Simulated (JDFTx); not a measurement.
**MgBr2: equation of state with PBEsol**

The system is MgBr2.

```
Br Mg
1.0
     3.81000    0.00000    0.00000
    -1.90500    3.29956    0.00000
     0.00000    0.00000    6.26000
Br Mg
2 1
Direct
  0.66667 0.33333 0.75000
  0.33333 0.66667 0.25000
  0.00000 0.00000 0.00000
```

```yaml
Program: JDFTx 1.7.0 (patched build)
Task: equation of state
Functional: PBEsol
Potentials_or_basis: PseudoDojo-SR-PBEsol-0.4.1-standard with smoothed tails
Cutoff: 1143 eV
Density_cutoff: 9143 eV
k_mesh: 8 × 8 × 5
Occupations: fermi-dirac, width 0.05 eV
Spin: no spin polarisation
```

```
Equilibrium volume                        : 25.62 Å³/atom
Bulk modulus at fixed shape and positions : 41 GPa
Pressure derivative of the bulk modulus   : 4.4
```

Energy against volume, from the lowest point:
| volume (Å³/atom) | energy (meV/atom) |
| --- | --- |
| 24.658 | 4.93 |
| 25.183 | 0.95 |
| 25.707 | 0.00 |
| 26.232 | 1.75 |
| 26.757 | 5.92 |
| 27.281 | 12.27 |
| 27.806 | 20.56 |

Caveat: the cell was scaled at fixed shape and fractional positions, which overstates the stiffness of a crystal with free parameters, most of all of layers and chains; this functional lacks dispersion, which binds the layers, so the pressure and a relaxed spacing across them are unreliable.
